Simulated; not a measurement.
A 4-atom cell of AlGaN2 (P-4m2) from a materials database at its r2SCAN geometry, in a plane-wave code. One HSE06 run serves as the base. The settings are then varied one at a time, some on purpose to values that make no sense. Doubtful ones may also carry a cap on iterations. All numbers are computed, and spin polarisation is off unless an edit sets a moment.

Base input:
```yaml
crystal:
  lattice:
    - [3.1384692804, 0.0, 0.0]
    - [0.0, 3.1384692804, 0.0]
    - [0.0, 0.0, 4.4227211978]
  atoms:
    - { symbol: Al, position: [0.5, 0.5, 0.5] }
    - { symbol: Ga, position: [0.0, 0.0, 0.0] }
    - { symbol: "N", position: [0.5, 0.0, 0.7390927666] }
    - { symbol: "N", position: [0.0, 0.5, 0.2609072334] }
kpoints:
  mp_grid: { grid: [4, 4, 4] }
hamiltonian:
  xc: hse06
scf:
  occupations: { method: fixed }
  n_extra_bands: 5
output:
  forces: true
  stress: true
  eigenvalues: true
  write_density: true
  write_potential: true
  elf: true
  volumetric_format: npy
```

Base results:
```
Basis set: ecut = 420 eV, 855 PW (Γ)
Symmetry: 8 space group operations
Space group: P-4m2 (ITA 115)
k-points: 18 of 64 (time reversal used)
Exchange kernel: α = 0.2500, screened, ω = 0.2079 Å⁻¹, Wigner–Seitz truncation, v(0) = 1008.3269 eV·Å³, q-mesh 4×4×4
hybrid SCF converged: 2 outer / 12 inner (+2 warm-up)
Free energy (F): -5093.021058 eV
Fermi energy:    7.563210 eV
--- Forces (eV/Å), atoms counted from 1 ---
  atom   1  Al      0.00000      0.00000      0.00000
  atom   2  Ga      0.00000      0.00000      0.00000
  atom   3  N       0.00000      0.00000      0.01451
  atom   4  N       0.00000      0.00000    -0.01451
--- Stress (GPa, compression-positive) ---
       -0.148254       0.000000       0.000000
        0.000000      -0.148254       0.000000
        0.000000       0.000000      -0.653480
  P = ⅓ Tr σ = -0.3167 GPa (-3.167 kbar)
--- Band table (eV; the first three rows and the last of 18) ---
  k-point 0: bands = […, 1.6106, 5.0394, 5.0394, 7.3650, 7.5632, 7.5632, 11.7396, 12.3009, 16.6770, 20.5389, …]
  k-point 1: bands = […, 2.3500, 5.3248, 5.3248, 6.2170, 7.1548, 7.1548, 12.7603, 13.3339, 17.0253, 19.4379, …]
  k-point 2: bands = […, 3.4943, 4.8297, 5.8492, 5.8492, 6.5117, 6.5117, 14.1556, 14.3841, 17.2393, 18.3724, …]
  k-point 17: bands = […, 2.1180, 2.8236, 3.3510, 3.9640, 4.1666, 4.1666, 15.0996, 15.0996, 18.4058, 20.0235, …]
```
The gap over this mesh is 4.176 eV.

Run as `dft run input.yaml --threads 4 --pin off --max-ram 4608MiB --backend cpu --events-out ev --progress --plain --runs-dir out`. Wall time 14 s on 4 threads of Arm Neoverse N1, with other jobs on the host, load about 0.5 per core; peak host memory 0.84 GiB.

Problem. The input is altered as follows. How does the run end?
```yaml
hamiltonian:
  xc: { exchange: pbe, correlation: pbe, exx: { coeff: 0.3, omega: 0.3 } }
```

Solution. That is 30 % exact exchange, screened with ω = 0.3 1/Å, against HSE06's 25 % screened at 0.208 1/Å. The mean stress moves by -0.7 GPa and the gap on the mesh by +0.005 eV (to 4.181). Totals of different functionals aren't comparable.
```
Exchange kernel: α = 0.3000, screened, ω = 0.3000 Å⁻¹, Wigner–Seitz truncation, v(0) = 501.2532 eV·Å³, q-mesh 4×4×4
hybrid SCF converged: 2 outer / 11 inner (+2 warm-up)
Free energy (F): -5093.123648 eV
Fermi energy:    7.546657 eV
--- Forces (eV/Å), atoms counted from 1 ---
  atom   1  Al      0.00000      0.00000      0.00000
  atom   2  Ga      0.00000      0.00000      0.00000
  atom   3  N       0.00000      0.00000      0.02333
  atom   4  N       0.00000      0.00000    -0.02333
--- Stress (GPa, compression-positive) ---
       -0.871871       0.000000       0.000000
        0.000000      -0.871871       0.000000
        0.000000       0.000000      -1.367978
  P = ⅓ Tr σ = -1.0372 GPa (-10.372 kbar)
```

Problem. The input is altered as follows. How does the run end?
```yaml
hamiltonian:
  xc: hf
```

Solution. The mean stress moves by 0.0 GPa (single components by up to 0.3) and the gap on the mesh by +7.590 eV (to 11.767). It's another functional on the same cell, so totals aren't comparable.
Lines that differ from the base's log, and the results:
```
hybrid SCF converged: 4 outer / 20 inner (+3 warm-up)
Free energy (F): -5030.208983 eV
Fermi energy:    4.549139 eV
--- Forces (eV/Å), atoms counted from 1 ---
  atom   1  Al      0.00000      0.00000      0.00000
  atom   2  Ga      0.00000      0.00000      0.00000
  atom   3  N       0.00000      0.00000      0.07947
  atom   4  N       0.00000      0.00000    -0.07947
--- Stress (GPa, compression-positive) ---
       -0.270957       0.000000       0.000000
        0.000000      -0.270957       0.000000
        0.000000       0.000000      -0.345647
  P = ⅓ Tr σ = -0.2959 GPa (-2.959 kbar)
--- Band table (eV; the first three rows and the last of 18) ---
  k-point 0: bands = […, -2.4775, 1.4973, 1.4973, 4.4069, 4.5491, 4.5491, 16.4975, 16.5590, 21.6085, 26.0508, …]
  k-point 1: bands = […, -1.5799, 1.8280, 1.8280, 3.1562, 4.0733, 4.0733, 17.2768, 18.0665, 22.0520, 24.8788, …]
  k-point 2: bands = […, -0.0670, 1.3708, 2.4050, 2.4050, 3.3554, 3.3554, 18.8868, 19.2764, 22.7729, 23.4748, …]
  k-point 17: bands = […, -1.5615, -1.1819, -0.3220, 0.0549, 0.7459, 0.7459, 19.7492, 19.7492, 24.6325, 25.2283, …]
```

Problem. These lines are set or replaced. What follows?
```yaml
hamiltonian:
  xc: { exchange: pbe, correlation: pbe, exx: { coeff: 0.1, omega: 0.5 } }
```

Solution. That is 10 % exact exchange, screened with ω = 0.5 1/Å, against HSE06's 25 % screened at 0.208 1/Å. The mean stress moves by +3.9 GPa and the gap on the mesh by -1.040 eV (to 3.136). Totals of different functionals aren't comparable.
```
Exchange kernel: α = 0.1000, screened, ω = 0.5000 Å⁻¹, Wigner–Seitz truncation, v(0) = 180.9510 eV·Å³, q-mesh 4×4×4
hybrid SCF converged: 2 outer / 9 inner (+2 warm-up)
Free energy (F): -5092.276244 eV
Fermi energy:    8.247550 eV
--- Forces (eV/Å), atoms counted from 1 ---
  atom   1  Al      0.00000      0.00000      0.00000
  atom   2  Ga      0.00000      0.00000      0.00000
  atom   3  N       0.00000      0.00000    -0.07485
  atom   4  N       0.00000      0.00000      0.07485
--- Stress (GPa, compression-positive) ---
        3.777125       0.000000       0.000000
        0.000000       3.777125       0.000000
        0.000000       0.000000       3.218556
  P = ⅓ Tr σ = 3.5909 GPa (35.909 kbar)
--- Band table (eV; the first three rows and the last of 18) ---
  k-point 0: bands = […, 2.6080, 5.8727, 5.8727, 8.0294, 8.2475, 8.2475, 11.3835, 12.0621, 16.2224, 19.9298, …]
  k-point 1: bands = […, 3.3024, 6.1436, 6.1436, 6.9172, 7.8609, 7.8609, 12.4427, 12.9772, 16.5369, 18.8576, …]
  k-point 2: bands = […, 4.3471, 5.6488, 6.6460, 6.6460, 7.2469, 7.2469, 13.7869, 13.9490, 16.6285, 17.8694, …]
  k-point 17: bands = […, 3.0067, 3.7846, 4.2396, 4.9036, 4.9942, 4.9942, 14.7237, 14.7237, 17.5960, 19.5068, …]
```

The stress of a hybrid is loosely converged in these runs.

The meshes of the hybrids are coarse, so their gaps aren't converged to the digits shown.
